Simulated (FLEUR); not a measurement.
AlCu: equation of state with LDA

Crystal: AlCu.

```
Cu Al
1.0
     2.99751    0.00000    0.00000
     0.00000    2.99751    0.00000
     0.00000    0.00000    2.99751
Cu Al
1 1
Direct
  0.50000 0.50000 0.50000
  0.00000 0.00000 0.00000
```

The cell comes from a database or a generator and needn't be the stable form of this composition.

| Property | Result |
| --- | --- |
| Program | FLEUR MaX-R8.1 (later development tree) |
| Task | equation of state |
| Functional | LDA |
| Potentials or basis | all-electron |
| Basis | FLAPW |
| Kmax | 4.73 1/bohr |
| k mesh | 9 × 9 × 9 |
| Occupations | fermi-dirac, width 0.05 eV |
| Spin | no spin polarisation |

The equilibrium volume is 12.50 Å³/atom (rough: see the caveat). The bulk modulus is 138 GPa (rough).

Energy against volume, from the lowest point:
```csv
volume (Å³/atom),energy (meV/atom)
12.658,0.00
12.928,5.08
13.466,26.99
14.005,61.63
14.274,82.79
```

Caveat: the minimum lies near or beyond the end of the volumes run.
